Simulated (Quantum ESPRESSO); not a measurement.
# Si (I4_1/amd) in Quantum ESPRESSO: a series of runs

One crystal, Si, is run at these levels: LDA; tasks: phonons.

All numbers are computed with Quantum ESPRESSO 7.5; they aren't measurements. Logs are shortened: lines on timing, memory, paths and dates and some standing lists are left out, and cuts for length are marked.

### 1 Starting point

Symmetry: I4_1/amd, No. 141, tetragonal system. The conventional cell has a = 4.743 Å, b = 4.743 Å, c = 2.659 Å, α = 90.00°, β = 90.00°, γ = 90.00°. Around Si (site symmetry -4m2) lie 6 Si at 2.46 to 2.66 Å.

This isn't the form of Si at room conditions, which is diamond.

### 2 Phonons, LDA, target pressure 10 GPa, at which the enthalpy is minimised

Contents of pw.in:

```
&CONTROL
  calculation = 'scf'
  prefix = 'pwscf'
  outdir = './tmp'
  pseudo_dir = './pseudo'
  tprnfor = .true.
  tstress = .true.
  disk_io = 'low'
/
&SYSTEM
  ibrav = 0
  celldm(1) = 8
  nat = 2
  ntyp = 1
  ecutwfc = 45
  ecutrho = 360
  nbnd = 9
  occupations = 'smearing'
  smearing = 'mv'
  degauss = 0.01469973
/
&ELECTRONS
  conv_thr = 4d-10
  electron_maxstep = 120
  mixing_beta = 0.5
/
ATOMIC_SPECIES
Si    28.0850 si_lda_v1.uspp.F.UPF
CELL_PARAMETERS alat
 -0.5601555243785   0.5601555243785   0.3139934417319
  0.5601555243785  -0.5601555243785   0.3139934417319
  0.5601555243785   0.5601555243785  -0.3139934417319
ATOMIC_POSITIONS crystal
Si     0.5000000000    0.5000000000    0.0000000000
Si     0.2500000000    0.7500000000    0.5000000000
K_POINTS automatic
11 11 11 0 0 0
```

Contents of relax.in:

```
&CONTROL
  calculation = 'vc-relax'
  prefix = 'pwscf'
  outdir = './tmp'
  pseudo_dir = './pseudo'
  tprnfor = .true.
  tstress = .true.
  disk_io = 'low'
  nstep = 40
  forc_conv_thr = 0.0001
  etot_conv_thr = 1d-06
/
&SYSTEM
  ibrav = 0
  celldm(1) = 8
  nat = 2
  ntyp = 1
  ecutwfc = 45
  ecutrho = 360
  nbnd = 9
  occupations = 'smearing'
  smearing = 'mv'
  degauss = 0.01469973
/
&ELECTRONS
  conv_thr = 4d-10
  electron_maxstep = 120
  mixing_beta = 0.5
/
&IONS
  ion_dynamics = 'bfgs'
/
&CELL
  cell_dynamics = 'bfgs'
  press = 100
  press_conv_thr = 0.2
/
ATOMIC_SPECIES
Si    28.0850 si_lda_v1.uspp.F.UPF
CELL_PARAMETERS alat
 -0.5601555243785   0.5601555243785   0.3139934417319
  0.5601555243785  -0.5601555243785   0.3139934417319
  0.5601555243785   0.5601555243785  -0.3139934417319
ATOMIC_POSITIONS crystal
Si     0.5000000000    0.5000000000    0.0000000000
Si     0.2500000000    0.7500000000    0.5000000000
K_POINTS automatic
11 11 11 0 0 0
```

Contents of scf2.in:

```
&CONTROL
  calculation = 'scf'
  prefix = 'pwscf'
  outdir = './tmp'
  pseudo_dir = './pseudo'
  tprnfor = .true.
  tstress = .true.
  disk_io = 'low'
/
&SYSTEM
  ibrav = 0
  celldm(1) = 8
  nat = 2
  ntyp = 1
  ecutwfc = 45
  ecutrho = 360
  nbnd = 9
  occupations = 'smearing'
  smearing = 'mv'
  degauss = 0.01469973
/
&ELECTRONS
  conv_thr = 1d-13
  electron_maxstep = 120
  mixing_beta = 0.5
  startingpot = 'file'
  startingwfc = 'file'
/
ATOMIC_SPECIES
Si    28.0850 si_lda_v1.uspp.F.UPF
CELL_PARAMETERS alat
 -0.5533818365880   0.5533818365880   0.2960742829801
  0.5533818365880  -0.5533818365880   0.2960742829801
  0.5533818365880   0.5533818365880  -0.2960742829801
ATOMIC_POSITIONS crystal
Si     0.5000000000    0.5000000000    0.0000000000
Si     0.2500000000    0.7500000000    0.5000000000
K_POINTS automatic
11 11 11 0 0 0
```

Contents of ph.in:

```
phonons of Si
&INPUTPH
  prefix = 'pwscf'
  outdir = './tmp'
  tr2_ph = 1d-18
  fildyn = 'dyn'
  niter_ph = 90
  alpha_mix(1) = 0.4
/
0.0000000000 0.0000000000 0.0000000000
```

Contents of dynmat.in:

```
&INPUT
  fildyn = 'dyn'
  asr = 'crystal'
  filout = 'dynmat.disp'
  fileig = 'dynmat.eig'
/
```

Potentials or basis: GBRV 1.5 LDA.

Launch:

```
OMP_NUM_THREADS=1 pw.x -in pw.in > pw.out
OMP_NUM_THREADS=1 pw.x -in relax.in > relax.out
OMP_NUM_THREADS=1 pw.x -in scf2.in > scf2.out
OMP_NUM_THREADS=1 ph.x -in ph.in > ph.out
OMP_NUM_THREADS=1 dynmat.x -in dynmat.in > dynmat.out
```

pw.out:

```text
This program is part of the open-source Quantum ESPRESSO suite
     for quantum simulation of materials; please cite
[... 9 lines left out ...]
     --------------------
     sticks:   dense  smooth     PW     G-vecs:    dense   smooth      PW
     Sum         913     453    161                23295     8211    1663

     Using Slab Decomposition

     bravais-lattice index     =            0
     lattice parameter (alat)  =       8.0000  a.u.
     unit-cell volume          =     201.7752 (a.u.)^3
     number of atoms/cell      =            2
     number of atomic types    =            1
     number of electrons       =         8.00
     number of Kohn-Sham states=            9
     kinetic-energy cutoff     =      45.0000  Ry
     charge density cutoff     =     360.0000  Ry
     scf convergence threshold =      4.0E-10
     mixing beta               =       0.5000
     number of iterations used =            8  plain     mixing
     Exchange-correlation= SLA  PZ   NOGX NOGC
                           (   1   1   0   0   0   0   0)

     celldm(1)=   8.000000  celldm(2)=   0.000000  celldm(3)=   0.000000
     celldm(4)=   0.000000  celldm(5)=   0.000000  celldm(6)=   0.000000

     crystal axes: (cart. coord. in units of alat)
               a(1) = (  -0.560156   0.560156   0.313993 )
               a(2) = (   0.560156  -0.560156   0.313993 )
               a(3) = (   0.560156   0.560156  -0.313993 )

     reciprocal axes: (cart. coord. in units 2 pi/alat)
               b(1) = (  0.000000  0.892609  1.592390 )
               b(2) = (  0.892609  0.000000  1.592390 )
               b(3) = (  0.892609  0.892609  0.000000 )

     PseudoPot. # 1 for Si read from file:
     si_lda_v1.uspp.F.UPF
     Pseudo is Ultrasoft + core correction, Zval =  4.0
     Generated by new atomic code, or converted to UPF format
     Using radial grid of  899 points,  6 beta functions with:
                l(1) =   0
                l(2) =   0
                l(3) =   1
                l(4) =   1
                l(5) =   2
                l(6) =   2
     Q(r) pseudized with  8 coefficients,  rinner =    0.900   0.900   0.900
                                                       0.900   0.900

     atomic species   valence    mass     pseudopotential
     Si                4.00    28.08500     Si( 1.00)

     16 Sym. Ops., with inversion, found ( 8 have fractional translation)

   Cartesian axes

     site n.     atom                  positions (alat units)
         1        Si     tau(   1) = (   0.0000000   0.0000000   0.3139934  )
         2        Si     tau(   2) = (   0.5601555   0.0000000   0.1569967  )

     number of k points=   126  Marzari-Vanderbilt smearing, width (Ry)=  0.0147

     Number of k-points >= 100: set verbosity='high' to print them.

     Dense  grid:    23295 G-vectors     FFT dimensions: (  48,  48,  48)

     Smooth grid:     8211 G-vectors     FFT dimensions: (  32,  32,  30)

     Initial potential from superposition of free atoms

     starting charge       7.9988, renormalised to       8.0000
     Starting wfcs are    8 randomized atomic wfcs +    1 random wfcs

     Self-consistent Calculation

     iteration #  1     ecut=    45.00 Ry     beta= 0.50
     Davidson diagonalization with overlap
     ethr =  1.00E-02,  avg # of iterations =  6.0

     Threshold (ethr) on eigenvalues was too large:
     Diagonalizing with lowered threshold

     Davidson diagonalization with overlap
     ethr =  1.42E-04,  avg # of iterations =  3.3

     total energy              =     -19.22907285 Ry
     estimated scf accuracy    <       0.01158631 Ry

     iteration #  2     ecut=    45.00 Ry     beta= 0.50
     Davidson diagonalization with overlap
     ethr =  1.45E-04,  avg # of iterations =  1.0

     total energy              =     -19.22885457 Ry
     estimated scf accuracy    <       0.00256758 Ry

     iteration #  3     ecut=    45.00 Ry     beta= 0.50
     Davidson diagonalization with overlap
     ethr =  3.21E-05,  avg # of iterations =  1.5

     total energy              =     -19.22893887 Ry
     estimated scf accuracy    <       0.00001830 Ry

     iteration #  4     ecut=    45.00 Ry     beta= 0.50
     Davidson diagonalization with overlap
     ethr =  2.29E-07,  avg # of iterations =  4.8

     total energy              =     -19.22898240 Ry
     estimated scf accuracy    <       0.00000001 Ry

     iteration #  5     ecut=    45.00 Ry     beta= 0.50
     Davidson diagonalization with overlap
     ethr =  1.58E-10,  avg # of iterations =  4.1

     total energy              =     -19.22898253 Ry
     estimated scf accuracy    <          1.9E-09 Ry

     iteration #  6     ecut=    45.00 Ry     beta= 0.50
     Davidson diagonalization with overlap
     ethr =  2.39E-11,  avg # of iterations =  1.3

     End of self-consistent calculation

     Number of k-points >= 100: set verbosity='high' to print the bands.

     the Fermi energy is     9.6896 ev

!    total energy              =     -19.22898253 Ry
     estimated scf accuracy    <          1.7E-11 Ry
     smearing contrib. (-TS)   =      -0.00006554 Ry
     internal energy E=F+TS    =     -19.22891699 Ry

     The total energy is F=E-TS. E is the sum of the following terms:
     one-electron contribution =       8.94399722 Ry
     hartree contribution      =       0.19055836 Ry
     xc contribution           =      -8.71928902 Ry
     ewald contribution        =     -19.64418355 Ry

     convergence has been achieved in   6 iterations

     Forces acting on atoms (cartesian axes, Ry/au):

     atom    1 type  1   force =     0.00000000    0.00000000    0.00000000
     atom    2 type  1   force =    -0.00000000   -0.00000000   -0.00000000

     Total force =     0.000000     Total SCF correction =     0.000000

     Computing stress (Cartesian axis) and pressure

          total   stress  (Ry/bohr**3)                   (kbar)     P=       -9.17
  -0.00003547   0.00000000  -0.00000000           -5.22        0.00       -0.00
   0.00000000  -0.00003547  -0.00000000            0.00       -5.22       -0.00
   0.00000000   0.00000000  -0.00011597            0.00        0.00      -17.06

=------------------------------------------------------------------------------=
   JOB DONE.
=------------------------------------------------------------------------------=
```

It took 3.9 min on 1 thread of Intel Xeon 6975P-C (Granite Rapids), shared host; peak memory 0.13 GiB.

Results:

* Free energy: -261.5720 eV
* Relaxed volume: 13.76 Å³/atom
* Relaxed cell: a = 3.542 Å, b = 3.542 Å, c = 3.542 Å, α = 97.19°, β = 97.19°, γ = 138.55°
* Space group after relaxing (to 0.05 Å): I4_1/amd (No. 141)
* Pressure after relaxing: 10.0 GPa
* Band gap on the k mesh: none (metal or under the smearing width)
* Highest phonon frequency at Γ: 362 cm⁻¹

Step by step:
```csv
step,energy change (eV),largest force (eV/Å),pressure (GPa),volume (Å³)
1,0.0000,0.0000,-0.92,29.90
2,0.0249,0.0000,6.25,28.27
3,0.0659,0.0000,10.67,27.44
4,0.0624,0.0000,10.42,27.47
5,0.0611,0.0000,10.37,27.47
6,0.0596,0.0000,10.39,27.46
7,0.0549,0.0000,10.06,27.51
8,0.0518,0.0000,9.88,27.54
9,0.0494,0.0000,9.76,27.56
10,0.0495,0.0000,9.77,27.55
11,0.0504,0.0000,9.88,27.54
12,0.0510,0.0000,9.94,27.53
13,0.0516,0.0000,10.00,27.52
```

Final structure:
```xyz
2
Lattice="-2.3427 2.3427 1.2534 2.3427 -2.3427 1.2534 2.3427 2.3427 -1.2534" Properties=species:S:1:pos:R:3 pbc="T T T"
Si    0.0000    0.0000    1.2534
Si    2.3427    0.0000    0.6267
```

Phonon frequencies in cm⁻¹ (negative: imaginary):
```
              q point           frequencies
(0.000, 0.000, 0.000)  -7 -6 -6 120 362 362
```

Optical modes at Γ, degenerate ones joined:
```csv
cm⁻¹,components,symmetry,active in
120,1,B1g,Raman
362,2,Eg,Raman
```

Caveat: the cell is more than 3 GPa from zero pressure, which shifts response properties.

### 3 Phonons, LDA, target pressure 15 GPa, at which the enthalpy is minimised

pw.in is that of step 2.

Edit relax.in of step 2 so:

```diff
@@ -34,3 +34,3 @@
   cell_dynamics = 'bfgs'
-  press = 100
+  press = 150
   press_conv_thr = 0.2
```

Edit scf2.in of step 2 so:

```diff
@@ -31,5 +31,5 @@
 CELL_PARAMETERS alat
- -0.5533818365880   0.5533818365880   0.2960742829801
-  0.5533818365880  -0.5533818365880   0.2960742829801
-  0.5533818365880   0.5533818365880  -0.2960742829801
+ -0.5480496044134   0.5480496044134   0.2931195189752
+  0.5480496044134  -0.5480496044134   0.2931195189752
+  0.5480496044134   0.5480496044134  -0.2931195189752
 ATOMIC_POSITIONS crystal
```

ph.in is that of step 2.

dynmat.in is that of step 2.

Potentials or basis: GBRV 1.5 LDA.

Launch:

```
OMP_NUM_THREADS=1 pw.x -in pw.in > pw.out
OMP_NUM_THREADS=1 pw.x -in relax.in > relax.out
OMP_NUM_THREADS=1 pw.x -in scf2.in > scf2.out
OMP_NUM_THREADS=1 ph.x -in ph.in > ph.out
OMP_NUM_THREADS=1 dynmat.x -in dynmat.in > dynmat.out
```

pw.out:

```text
This program is part of the open-source Quantum ESPRESSO suite
     for quantum simulation of materials; please cite
[... 9 lines left out ...]
     --------------------
     sticks:   dense  smooth     PW     G-vecs:    dense   smooth      PW
     Sum         913     453    161                23295     8211    1663

     Using Slab Decomposition

     bravais-lattice index     =            0
     lattice parameter (alat)  =       8.0000  a.u.
     unit-cell volume          =     201.7752 (a.u.)^3
     number of atoms/cell      =            2
     number of atomic types    =            1
     number of electrons       =         8.00
     number of Kohn-Sham states=            9
     kinetic-energy cutoff     =      45.0000  Ry
     charge density cutoff     =     360.0000  Ry
     scf convergence threshold =      4.0E-10
     mixing beta               =       0.5000
     number of iterations used =            8  plain     mixing
     Exchange-correlation= SLA  PZ   NOGX NOGC
                           (   1   1   0   0   0   0   0)

     celldm(1)=   8.000000  celldm(2)=   0.000000  celldm(3)=   0.000000
     celldm(4)=   0.000000  celldm(5)=   0.000000  celldm(6)=   0.000000

     crystal axes: (cart. coord. in units of alat)
               a(1) = (  -0.560156   0.560156   0.313993 )
               a(2) = (   0.560156  -0.560156   0.313993 )
               a(3) = (   0.560156   0.560156  -0.313993 )

     reciprocal axes: (cart. coord. in units 2 pi/alat)
               b(1) = (  0.000000  0.892609  1.592390 )
               b(2) = (  0.892609  0.000000  1.592390 )
               b(3) = (  0.892609  0.892609  0.000000 )

     PseudoPot. # 1 for Si read from file:
     si_lda_v1.uspp.F.UPF
     Pseudo is Ultrasoft + core correction, Zval =  4.0
     Generated by new atomic code, or converted to UPF format
     Using radial grid of  899 points,  6 beta functions with:
                l(1) =   0
                l(2) =   0
                l(3) =   1
                l(4) =   1
                l(5) =   2
                l(6) =   2
     Q(r) pseudized with  8 coefficients,  rinner =    0.900   0.900   0.900
                                                       0.900   0.900

     atomic species   valence    mass     pseudopotential
     Si                4.00    28.08500     Si( 1.00)

     16 Sym. Ops., with inversion, found ( 8 have fractional translation)

   Cartesian axes

     site n.     atom                  positions (alat units)
         1        Si     tau(   1) = (   0.0000000   0.0000000   0.3139934  )
         2        Si     tau(   2) = (   0.5601555   0.0000000   0.1569967  )

     number of k points=   126  Marzari-Vanderbilt smearing, width (Ry)=  0.0147

     Number of k-points >= 100: set verbosity='high' to print them.

     Dense  grid:    23295 G-vectors     FFT dimensions: (  48,  48,  48)

     Smooth grid:     8211 G-vectors     FFT dimensions: (  32,  32,  30)

     Initial potential from superposition of free atoms

     starting charge       7.9988, renormalised to       8.0000
     Starting wfcs are    8 randomized atomic wfcs +    1 random wfcs

     Self-consistent Calculation

     iteration #  1     ecut=    45.00 Ry     beta= 0.50
     Davidson diagonalization with overlap
     ethr =  1.00E-02,  avg # of iterations =  6.0

     Threshold (ethr) on eigenvalues was too large:
     Diagonalizing with lowered threshold

     Davidson diagonalization with overlap
     ethr =  1.42E-04,  avg # of iterations =  3.3

     total energy              =     -19.22907285 Ry
     estimated scf accuracy    <       0.01158631 Ry

     iteration #  2     ecut=    45.00 Ry     beta= 0.50
     Davidson diagonalization with overlap
     ethr =  1.45E-04,  avg # of iterations =  1.0

     total energy              =     -19.22885457 Ry
     estimated scf accuracy    <       0.00256758 Ry

     iteration #  3     ecut=    45.00 Ry     beta= 0.50
     Davidson diagonalization with overlap
     ethr =  3.21E-05,  avg # of iterations =  1.5

     total energy              =     -19.22893887 Ry
     estimated scf accuracy    <       0.00001830 Ry

     iteration #  4     ecut=    45.00 Ry     beta= 0.50
     Davidson diagonalization with overlap
     ethr =  2.29E-07,  avg # of iterations =  4.8

     total energy              =     -19.22898240 Ry
     estimated scf accuracy    <       0.00000001 Ry

     iteration #  5     ecut=    45.00 Ry     beta= 0.50
     Davidson diagonalization with overlap
     ethr =  1.58E-10,  avg # of iterations =  4.1

     total energy              =     -19.22898253 Ry
     estimated scf accuracy    <          1.9E-09 Ry

     iteration #  6     ecut=    45.00 Ry     beta= 0.50
     Davidson diagonalization with overlap
     ethr =  2.39E-11,  avg # of iterations =  1.3

     End of self-consistent calculation

     Number of k-points >= 100: set verbosity='high' to print the bands.

     the Fermi energy is     9.6896 ev

!    total energy              =     -19.22898253 Ry
     estimated scf accuracy    <          1.7E-11 Ry
     smearing contrib. (-TS)   =      -0.00006554 Ry
     internal energy E=F+TS    =     -19.22891699 Ry

     The total energy is F=E-TS. E is the sum of the following terms:
     one-electron contribution =       8.94399722 Ry
     hartree contribution      =       0.19055836 Ry
     xc contribution           =      -8.71928902 Ry
     ewald contribution        =     -19.64418355 Ry

     convergence has been achieved in   6 iterations

     Forces acting on atoms (cartesian axes, Ry/au):

     atom    1 type  1   force =    -0.00000000    0.00000000    0.00000000
     atom    2 type  1   force =     0.00000000   -0.00000000   -0.00000000

     Total force =     0.000000     Total SCF correction =     0.000000

     Computing stress (Cartesian axis) and pressure

          total   stress  (Ry/bohr**3)                   (kbar)     P=       -9.17
  -0.00003547  -0.00000000  -0.00000000           -5.22       -0.00       -0.00
  -0.00000000  -0.00003547  -0.00000000           -0.00       -5.22       -0.00
  -0.00000000  -0.00000000  -0.00011597           -0.00       -0.00      -17.06

=------------------------------------------------------------------------------=
   JOB DONE.
=------------------------------------------------------------------------------=
```

Run time: 3.7 min. Hardware: 1 thread of Intel Xeon 6975P-C (Granite Rapids), shared host; peak memory 0.14 GiB.

What came out:

- Free energy: -261.5101 eV
- Relaxed volume: 13.36 Å³/atom
- Relaxed cell: a = 3.508 Å, b = 3.508 Å, c = 3.508 Å, α = 97.19°, β = 97.19°, γ = 138.57°
- Space group after relaxing (to 0.05 Å): I4_1/amd (No. 141)
- Pressure after relaxing: 15.0 GPa
- Band gap on the k mesh: none (metal or under the smearing width)
- Highest phonon frequency at Γ: 390 cm⁻¹

Step by step:
```
step  energy change (eV)  largest force (eV/Å)  pressure (GPa)  volume (Å³)
   1              0.0000                0.0000           -0.92        29.90
   2              0.0621                0.0000           10.23        27.54
   3              0.1353                0.0000           16.07        26.60
   4              0.1266                0.0000           15.52        26.66
   5              0.1242                0.0000           15.42        26.67
   6              0.1222                0.0000           15.41        26.66
   7              0.1202                0.0000           15.46        26.65
   8              0.1154                0.0000           15.09        26.70
   9              0.1175                0.0000           15.28        26.68
  10              0.1138                0.0000           15.02        26.72
  11              0.1135                0.0000           15.00        26.72
```

Final structure:
```
CELL_PARAMETERS angstrom
-2.32012 2.32012 1.24090
2.32012 -2.32012 1.24090
2.32012 2.32012 -1.24090
ATOMIC_POSITIONS crystal
Si 0.50000 0.50000 0.00000
Si 0.25000 0.75000 0.50000
```

Levels at points of the mesh, in eV from the Fermi level:
| k point | band 2 | band 3 | band 4 | band 5 | band 6 | band 7 |
| --- | --- | --- | --- | --- | --- | --- |
| (0.00, 0.00, 0.00) | -2.96 | -2.96 | -2.13 | 0.93 | 7.97 | 9.60 |

Phonon frequencies in cm⁻¹ (negative: imaginary):
```csv
q point,frequencies
"(0.000, 0.000, 0.000)",-7 -6 -6 119 390 390
```

Optical modes at Γ, degenerate ones joined:
```tsv
cm⁻¹	components	symmetry	active in
119	1	B1g	Raman
390	2	Eg	Raman
```

Caveat: the cell is more than 3 GPa from zero pressure, which shifts response properties.

(Continued in part 2 of 2.)
